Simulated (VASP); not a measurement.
# CoSi (P2_13) in VASP: settings compared

Aim: see how the results for CoSi move with the level of theory and the settings. Levels: LDA, r2SCAN. Tasks: single point, relaxation of cell and atoms.

Everything below comes from runs of VASP 6.6.1. Logs are shortened: lines on timing, memory, paths and dates and some standing lists are left out, and cuts for length are marked.

## Step 1: The structure

The structure is cubic, space group P2_13 (No. 198). The conventional cell has a = 4.438 Å, b = 4.438 Å, c = 4.438 Å, α = 90.00°, β = 90.00°, γ = 90.00°. Co (site symmetry 3) has 7 Si at 2.28 to 2.47 Å as nearest neighbours. Si (site symmetry 3) is surrounded by 7 Co at 2.28 to 2.47 Å.

## Step 2: Single point, LDA, collinear spin, ferromagnetic start

INCAR reads:

```
SYSTEM = CoSi
PREC = Accurate ; ENCUT = 600
EDIFF = 1E-7 ; ISMEAR = 1
SIGMA = 0.1 ; LREAL = .FALSE.
LASPH = .TRUE. ; NELM = 150
ALGO = Normal ; ISIF = 2
LWAVE = .FALSE. ; LCHARG = .FALSE.
ISPIN = 2 ; MAGMOM = 1.5 1.5 1.5 1.5 0 0 0 0
LORBIT = 11 ; LMAXMIX = 4
GGA = CA ; AMIX = 0.2
BMIX = 1E-4 ; AMIX_MAG = 0.8
BMIX_MAG = 1E-4 ; KPAR = 4
```

KPOINTS reads:

```
regular mesh
0
G
  8 8 8
  0 0 0
```

POSCAR reads:

```
CoSi
1.0
    4.4380000000      0.0000000000      0.0000000000
    0.0000000000      4.4380000000      0.0000000000
    0.0000000000      0.0000000000      4.4380000000
Co Si
4 4
Direct
    0.1400000000      0.1400000000      0.1400000000
    0.3600000000      0.8600000000      0.6400000000
    0.6400000000      0.3600000000      0.8600000000
    0.8600000000      0.6400000000      0.3600000000
    0.8430000000      0.8430000000      0.8430000000
    0.6570000000      0.1570000000      0.3430000000
    0.3430000000      0.6570000000      0.1570000000
    0.1570000000      0.3430000000      0.6570000000
```

Potentials or basis: VASP PAW LDA potentials, release 64 (Co, Si).

Launch:

```bash
$ cat potpaw_LDA.64/Co/POTCAR potpaw_LDA.64/Si/POTCAR > POTCAR
$ mpirun -np 4 vasp_std > vasp.out
```

OUTCAR:

```text
SYSTEM = CoSi
   PREC = Accurate
   ENCUT = 600
   EDIFF = 1E-7
   ISMEAR = 1
   LREAL = .FALSE.
   LASPH = .TRUE.
   NELM = 150
   ISIF = 2
   ISPIN = 2
   LORBIT = 11
   GGA = CA
   AMIX = 0.2
   AMIX_MAG = 0.8

 ion  position               nearest neighbor table
   1  0.140  0.140  0.140-   5 2.28   6 2.33   7 2.33   8 2.33   7 2.47   8 2.47   6 2.47   2 2.72
                             4 2.72   2 2.72   4 2.72   3 2.72   3 2.72
   2  0.360  0.860  0.640-   6 2.28   5 2.33   7 2.33   8 2.33   7 2.47   8 2.47   5 2.47   1 2.72
                             3 2.72   1 2.72   3 2.72   4 2.72   4 2.72
   3  0.640  0.360  0.860-   7 2.28   6 2.33   5 2.33   8 2.33   8 2.47   6 2.47   5 2.47   4 2.72
                             2 2.72   2 2.72   4 2.72   1 2.72   1 2.72
   4  0.860  0.640  0.360-   8 2.28   6 2.33   7 2.33   5 2.33   6 2.47   5 2.47   7 2.47   3 2.72
                             1 2.72   1 2.72   3 2.72   2 2.72   2 2.72
   5  0.843  0.843  0.843-   1 2.28   2 2.33   3 2.33   4 2.33   3 2.47   4 2.47   2 2.47   6 2.75
                             7 2.75   8 2.75   6 2.75   8 2.75   7 2.75
   6  0.657  0.157  0.343-   2 2.28   1 2.33   3 2.33   4 2.33   3 2.47   4 2.47   1 2.47   8 2.75
                             5 2.75   5 2.75   7 2.75   7 2.75   8 2.75
   7  0.343  0.657  0.157-   3 2.28   2 2.33   1 2.33   4 2.33   4 2.47   2 2.47   1 2.47   8 2.75
                             5 2.75   8 2.75   6 2.75   6 2.75   5 2.75
   8  0.157  0.343  0.657-   4 2.28   2 2.33   3 2.33   1 2.33   2 2.47   1 2.47   3 2.47   7 2.75
                             5 2.75   7 2.75   5 2.75   6 2.75   6 2.75

  LATTYP: Found a simple cubic cell.
 ALAT       =     4.4380000000

  Lattice vectors:

 A1 = (   4.4380000000,   0.0000000000,   0.0000000000)
 A2 = (   0.0000000000,   4.4380000000,   0.0000000000)
 A3 = (   0.0000000000,   0.0000000000,   4.4380000000)

Analysis of symmetry for initial positions (statically):
=====================================================================
 Subroutine PRICEL returns:
 Original cell was already a primitive cell.

 Routine SETGRP: Setting up the symmetry group for a
 simple cubic supercell.

 Subroutine GETGRP returns: Found 12 space group operations
 (whereof  3 operations were pure point group operations)
 out of a pool of 48 trial point group operations.

The static configuration has the point symmetry C_3 .
 The point group associated with its full space group is T   .

Analysis of symmetry for dynamics (positions and initial velocities):
=====================================================================
 Subroutine PRICEL returns:
 Original cell was already a primitive cell.

 Routine SETGRP: Setting up the symmetry group for a
 simple cubic supercell.

 Subroutine GETGRP returns: Found 12 space group operations
 (whereof  3 operations were pure point group operations)
[... 175 lines left out ...]
  ext. energy  EPLUGINS =         0.00000000
  ---------------------------------------------------
  free energy    TOTEN  =       -62.42144486 eV

  energy without entropy =      -62.42456059  energy(sigma->0) =      -62.42248343

 E-fermi :  11.8889     XC(G=0): -13.0276

 val. band max:       11.8788142209   @ k =   0.5000   0.5000   0.0000
 cond. band min:      11.8891858432   @ k =   0.1250   0.1250   0.1250
 fundamental gap:      0.0103716222
 Fermi energy:        11.8888714921

 spin component 1

 k-point     1 :       0.0000    0.0000    0.0000
  band No.  band energies     occupation
      1      -1.6620      1.00000
      2       3.7964      1.00000
      3       3.7964      1.00000
      4       3.7964      1.00000
      5       6.4924      1.00000
      6       6.4924      1.00000
[... 877 lines left out ...]
     33      15.5077      0.00000
     34      16.2395      0.00000

 [... further k-points ...]

 spin component 2

 k-point     1 :       0.0000    0.0000    0.0000
  band No.  band energies     occupation
      1      -1.6620      1.00000
      2       3.7964      1.00000
      3       3.7964      1.00000
      4       3.7964      1.00000
      5       6.4924      1.00000
      6       6.4924      1.00000
[... 877 lines left out ...]
     33      15.5077      0.00000
     34      16.2396      0.00000

 [... further k-points ...]
[... 5 lines left out ...]
  --------------------------------------------------------------------------------------
  -------------------------------------------------------------------------------------
  Total       -6.8003921     -6.8003921     -6.8003921      0.0000000     -0.0000000      0.0000000
  in kB     -124.6472331   -124.6472331   -124.6472331      0.0000000     -0.0000000      0.0000000
  external PRESSURE =    -124.6472331 kB  Pullay stress =       0.0000000 kB

 VOLUME and BASIS-vectors are now :
 -----------------------------------------------------------------------------
  energy-cutoff  :      600.00
  volume of cell :       87.41
      direct lattice vectors                 reciprocal lattice vectors
     4.438000000  0.000000000  0.000000000     0.225326724  0.000000000  0.000000000
     0.000000000  4.438000000  0.000000000     0.000000000  0.225326724  0.000000000
     0.000000000  0.000000000  4.438000000     0.000000000  0.000000000  0.225326724

 POSITION                                       TOTAL-FORCE (eV/Angst)
 -----------------------------------------------------------------------------------
      0.62132      0.62132      0.62132         0.094921      0.094921      0.094921
      1.59768      3.81668      2.84032        -0.094921     -0.094921      0.094921
      2.84032      1.59768      3.81668         0.094921     -0.094921     -0.094921
      3.81668      2.84032      1.59768        -0.094921      0.094921     -0.094921
      3.74123      3.74123      3.74123        -0.070220     -0.070220     -0.070220
      2.91577      0.69677      1.52223         0.070220      0.070220     -0.070220
      1.52223      2.91577      0.69677        -0.070220      0.070220      0.070220
      0.69677      1.52223      2.91577         0.070220     -0.070220      0.070220
 -----------------------------------------------------------------------------------
    total drift:                               -0.000000     -0.000000      0.000000

  FREE ENERGIE OF THE ION-ELECTRON SYSTEM (eV)
  ---------------------------------------------------
  free  energy   TOTEN  =       -62.4214448590 eV

  energy  without entropy=      -62.4245605868  energy(sigma->0) =      -62.42248343

 total charge

# of ion       s       p       d       tot
------------------------------------------
    1        0.436   0.613   7.588   8.638
    2        0.436   0.613   7.588   8.638
    3        0.436   0.613   7.588   8.638
    4        0.436   0.613   7.588   8.638
    5        0.734   0.886   0.000   1.620
    6        0.734   0.886   0.000   1.620
    7        0.734   0.886   0.000   1.620
    8        0.734   0.886   0.000   1.620
--------------------------------------------------
tot          4.681   5.998  30.351  41.030

 magnetization (x)

# of ion       s       p       d       tot
------------------------------------------
    1       -0.000  -0.000   0.000   0.000
    2       -0.000  -0.000   0.000   0.000
    3       -0.000  -0.000   0.000   0.000
    4       -0.000  -0.000   0.000   0.000
    5       -0.000  -0.000   0.000  -0.000
    6       -0.000  -0.000   0.000  -0.000
    7       -0.000  -0.000   0.000  -0.000
    8       -0.000  -0.000   0.000  -0.000
--------------------------------------------------
tot         -0.000  -0.000   0.000   0.000
```

Run time: 2 min. Hardware: 4 MPI ranks of Intel Xeon Platinum 8488C (Sapphire Rapids), shared host; peak memory 0.34 GiB.

What came out:

```
Free energy                                           : -62.4214 eV
Pressure                                              : -12.5 GPa
Largest force                                         : 0.164 eV/Å
Band gap on the k mesh                                : none (metal or under the smearing width)
Net moment                                            : 0.00 μB per cell
Valence electrons inside the program's atomic spheres : Co 8.64; Si 1.62
```

Forces on the atoms (eV/Å):
```
Co   0.095  0.095  0.095
Co  -0.095 -0.095  0.095
Co   0.095 -0.095 -0.095
Co  -0.095  0.095 -0.095
Si  -0.070 -0.070 -0.070
Si   0.070  0.070 -0.070
Si  -0.070  0.070  0.070
Si   0.070 -0.070  0.070
```

Levels at points of the mesh, in eV from the Fermi level:
Spin up:
```
           k point  band 24  band 25  band 26  band 27  band 28  band 29
(0.00, 0.00, 0.00)    -0.76     0.00     0.00     0.00     2.48     2.48
(0.50, 0.00, 0.00)    -0.65    -0.46    -0.46     1.02     1.02     1.47
(0.50, 0.50, 0.00)    -1.00    -0.01    -0.01     0.58     0.58     2.00
(0.50, 0.50, 0.50)    -1.21    -0.21    -0.21    -0.21    -0.21     5.32
```
Spin down:
```csv
k point,band 22,band 23,band 24,band 25,band 26,band 27,band 28,band 29,band 30,band 31
"(0.00, 0.00, 0.00)",-0.89,-0.76,-0.76,0.00,0.00,0.00,2.48,2.48,2.48,2.96
"(0.50, 0.00, 0.00)",-1.03,-0.65,-0.65,-0.46,-0.46,1.02,1.02,1.47,1.47,4.34
"(0.50, 0.50, 0.00)",-1.51,-1.00,-1.00,-0.01,-0.01,0.58,0.58,2.00,2.00,2.51
"(0.50, 0.50, 0.50)",-1.21,-1.21,-1.21,-0.21,-0.21,-0.21,-0.21,5.32,5.32,5.32
```

Caveat: the starting moments collapsed, and a magnetic state may lie lower.

## Step 3: Relaxation of cell and atoms, LDA, collinear spin, ferromagnetic start

INCAR reads:

```
SYSTEM = CoSi
PREC = Accurate ; ENCUT = 600
EDIFF = 1E-6 ; ISMEAR = 1
SIGMA = 0.1 ; LREAL = .FALSE.
LASPH = .TRUE. ; NELM = 150
ALGO = Normal ; ISIF = 3
LWAVE = .FALSE. ; LCHARG = .FALSE.
ISPIN = 2 ; MAGMOM = 1.5 1.5 1.5 1.5 0 0 0 0
LORBIT = 11 ; LMAXMIX = 4
GGA = CA ; IBRION = 2
NSW = 90 ; EDIFFG = -0.01
AMIX = 0.2 ; BMIX = 1E-4
AMIX_MAG = 0.8 ; BMIX_MAG = 1E-4
KPAR = 4
```

KPOINTS is that of step 2.

POSCAR is that of step 2.

Potentials or basis: VASP PAW LDA potentials, release 64 (Co, Si).

Launch:

```bash
$ cat potpaw_LDA.64/Co/POTCAR potpaw_LDA.64/Si/POTCAR > POTCAR
$ mpirun -np 4 vasp_std > vasp.out
```

Wall time 8.5 min (4 MPI ranks of Intel Xeon Platinum 8488C (Sapphire Rapids), shared host); peak memory 0.35 GiB.

Results (log left out):

```
Free energy                                           : -62.6439 eV
Relaxed volume                                        : 10.31 Å³/atom
Relaxed cell                                          : a = 4.353 Å, b = 4.353 Å, c = 4.353 Å, α = 90.00°, β = 90.00°, γ = 90.00°
Space group after relaxing (to 0.05 Å)                : P2_13 (No. 198)
Energy gained by relaxing                             : 27.8 meV/atom
Ionic steps                                           : 11
Pressure after relaxing                               : 0.0 GPa
Largest force after relaxing                          : 0.005 eV/Å
Band gap on the k mesh                                : none (metal or under the smearing width)
Net moment                                            : 0.00 μB per cell
Valence electrons inside the program's atomic spheres : Co 8.78; Si 1.66
```

Forces on the atoms (eV/Å):
```
Co   0.000  0.000  0.000
Co   0.000  0.000  0.000
Co   0.000  0.000  0.000
Co   0.000  0.000  0.000
Si   0.003  0.003  0.003
Si  -0.003 -0.003  0.003
Si   0.003 -0.003 -0.003
Si  -0.003  0.003 -0.003
```

The path:
| step | energy change (eV) | largest force (eV/Å) | pressure (GPa) | volume (Å³) |
| --- | --- | --- | --- | --- |
| 1 | 0.0000 | 0.1644 | -12.46 | 87.41 |
| 2 | 0.1553 | 0.5939 | 21.45 | 77.09 |
| 3 | -0.1941 | 0.3422 | -0.13 | 82.79 |
| 4 | -0.1941 | 0.3461 | 0.08 | 82.70 |
| 5 | -0.1940 | 0.3499 | 0.37 | 82.61 |
| 6 | -0.2111 | 0.2213 | 0.46 | 82.47 |
| 7 | -0.2210 | 0.0686 | 0.72 | 82.20 |
| 8 | -0.2215 | 0.0633 | 0.78 | 82.25 |
| 9 | -0.2200 | 0.0216 | -1.55 | 82.94 |
| 10 | -0.2222 | 0.0402 | -0.15 | 82.50 |
| 11 | -0.2225 | 0.0054 | -0.04 | 82.46 |

Final structure:
```cif
data_structure
_symmetry_space_group_name_H-M 'P 1'
_symmetry_Int_Tables_number 1
_cell_length_a 4.3526
_cell_length_b 4.3526
_cell_length_c 4.3526
_cell_angle_alpha 90.000
_cell_angle_beta 90.000
_cell_angle_gamma 90.000
_cell_volume 82.46
loop_
_atom_site_label
_atom_site_type_symbol
_atom_site_fract_x
_atom_site_fract_y
_atom_site_fract_z
_atom_site_occupancy
Co1 Co 0.14579 0.14579 0.14579 1
Co2 Co 0.35421 0.85421 0.64579 1
Co3 Co 0.64579 0.35421 0.85421 1
Co4 Co 0.85421 0.64579 0.35421 1
Si1 Si 0.84306 0.84306 0.84306 1
Si2 Si 0.65694 0.15694 0.34306 1
Si3 Si 0.34306 0.65694 0.15694 1
Si4 Si 0.15694 0.34306 0.65694 1
```

Levels at points of the mesh, in eV from the Fermi level:
Spin up:
```tsv
k point	band 24	band 25	band 26	band 27	band 28	band 29
(0.00, 0.00, 0.00)	-0.83	0.01	0.01	0.01	2.76	2.76
(0.50, 0.00, 0.00)	-0.69	-0.51	-0.51	1.10	1.10	1.68
(0.50, 0.50, 0.00)	-1.07	-0.03	-0.03	0.66	0.66	2.23
(0.50, 0.50, 0.50)	-1.31	-0.23	-0.23	-0.23	-0.23	5.76
```
Spin down:
```
           k point  band 22  band 23  band 24  band 25  band 26  band 27  band 28  band 29  band 30  band 31
(0.00, 0.00, 0.00)    -0.97    -0.83    -0.83     0.01     0.01     0.01     2.76     2.76     2.76     3.10
(0.50, 0.00, 0.00)    -1.12    -0.69    -0.69    -0.51    -0.51     1.10     1.10     1.68     1.68     4.51
(0.50, 0.50, 0.00)    -1.59    -1.07    -1.07    -0.03    -0.03     0.66     0.66     2.23     2.23     2.72
(0.50, 0.50, 0.50)    -1.31    -1.31    -1.31    -0.23    -0.23    -0.23    -0.23     5.76     5.76     5.76
```

Caveat: the starting moments collapsed, and a magnetic state may lie lower. Zero-point motion and thermal expansion aren't in these numbers.

## Step 4: Relaxation of cell and atoms, LDA, collinear spin, ferromagnetic start

This run uses another cell than the first one, of 10.31 Å³/atom, 0.943 times its volume.

INCAR, as its differences from that of step 3:

```diff
@@ -2,3 +2,3 @@
 PREC = Accurate ; ENCUT = 600
-EDIFF = 1E-6 ; ISMEAR = 1
+EDIFF = 1E-7 ; ISMEAR = 1
 SIGMA = 0.1 ; LREAL = .FALSE.
@@ -10,3 +10,3 @@
 GGA = CA ; IBRION = 2
-NSW = 90 ; EDIFFG = -0.01
+NSW = 90 ; EDIFFG = -0.005
 AMIX = 0.2 ; BMIX = 1E-4
```

KPOINTS is that of step 3.

POSCAR reads:

```
CoSi                                    
1.0
    4.3525742159      0.0000000000      0.0000000000
    0.0000000000      4.3525742159     -0.0000000000
    0.0000000000     -0.0000000000      4.3525742159
  Co              Si            
     4     4
Direct
     0.1457869036923267    0.1457869036923267    0.1457869036923267
     0.3542130963076732    0.8542130963076734    0.6457869036923266
     0.6457869036923266    0.3542130963076732    0.8542130963076734
     0.8542130963076734    0.6457869036923266    0.3542130963076732
     0.8430624472743938    0.8430624472743938    0.8430624472743938
     0.6569375527256062    0.1569375527256061    0.3430624472743938
     0.3430624472743938    0.6569375527256062    0.1569375527256061
     0.1569375527256061    0.3430624472743938    0.6569375527256062
```

Launch:

```bash
$ cat potpaw_LDA.64/Co/POTCAR potpaw_LDA.64/Si/POTCAR > POTCAR
$ mpirun -np 4 vasp_std > vasp.out
```

It took 2.2 min on 4 MPI ranks of Intel Xeon Platinum 8488C (Sapphire Rapids), shared host; peak memory 0.32 GiB.

Results (log left out):

- Free energy: -62.6420 eV
- Relaxed volume: 10.30 Å³/atom
- Relaxed cell: a = 4.352 Å, b = 4.352 Å, c = 4.352 Å, α = 90.00°, β = 90.00°, γ = 90.00°
- Space group after relaxing (to 0.05 Å): P2_13 (No. 198)
- Energy gained by relaxing: 0.0 meV/atom
- Ionic steps: 2
- Pressure after relaxing: 0.0 GPa
- Band gap on the k mesh: none (metal or under the smearing width)
- Net moment: 0.00 μB per cell
- Valence electrons inside the program's atomic spheres: Co 8.78; Si 1.66

Forces on the atoms (eV/Å):
```
Co   0.001  0.001  0.001
Co  -0.001 -0.001  0.001
Co   0.001 -0.001 -0.001
Co  -0.001  0.001 -0.001
Si   0.001  0.001  0.001
Si  -0.001 -0.001  0.001
Si   0.001 -0.001 -0.001
Si  -0.001  0.001 -0.001
```

Final structure:
```
Co Si
1.0
     4.35193    0.00000    0.00000
     0.00000    4.35193    0.00000
     0.00000    0.00000    4.35193
Co Si
4 4
Direct
  0.14579 0.14579 0.14579
  0.35421 0.85421 0.64579
  0.64579 0.35421 0.85421
  0.85421 0.64579 0.35421
  0.84310 0.84310 0.84310
  0.65690 0.15690 0.34310
  0.34310 0.65690 0.15690
  0.15690 0.34310 0.65690
```

Levels at points of the mesh, in eV from the Fermi level:
Spin up:
```csv
k point,band 24,band 25,band 26,band 27,band 28,band 29
"(0.00, 0.00, 0.00)",-0.83,0.01,0.01,0.01,2.76,2.76
"(0.50, 0.00, 0.00)",-0.69,-0.51,-0.51,1.10,1.10,1.69
"(0.50, 0.50, 0.00)",-1.07,-0.03,-0.03,0.66,0.66,2.23
"(0.50, 0.50, 0.50)",-1.31,-0.23,-0.23,-0.23,-0.23,5.76
```
Spin down:
| k point | band 24 | band 25 | band 26 | band 27 | band 28 | band 29 |
| --- | --- | --- | --- | --- | --- | --- |
| (0.00, 0.00, 0.00) | -0.83 | 0.01 | 0.01 | 0.01 | 2.76 | 2.76 |
| (0.50, 0.00, 0.00) | -0.69 | -0.51 | -0.51 | 1.10 | 1.10 | 1.69 |
| (0.50, 0.50, 0.00) | -1.07 | -0.03 | -0.03 | 0.66 | 0.66 | 2.23 |
| (0.50, 0.50, 0.50) | -1.31 | -0.23 | -0.23 | -0.23 | -0.23 | 5.76 |

Caveat: the starting moments collapsed, and a magnetic state may lie lower.

[end of part 1 of 2]
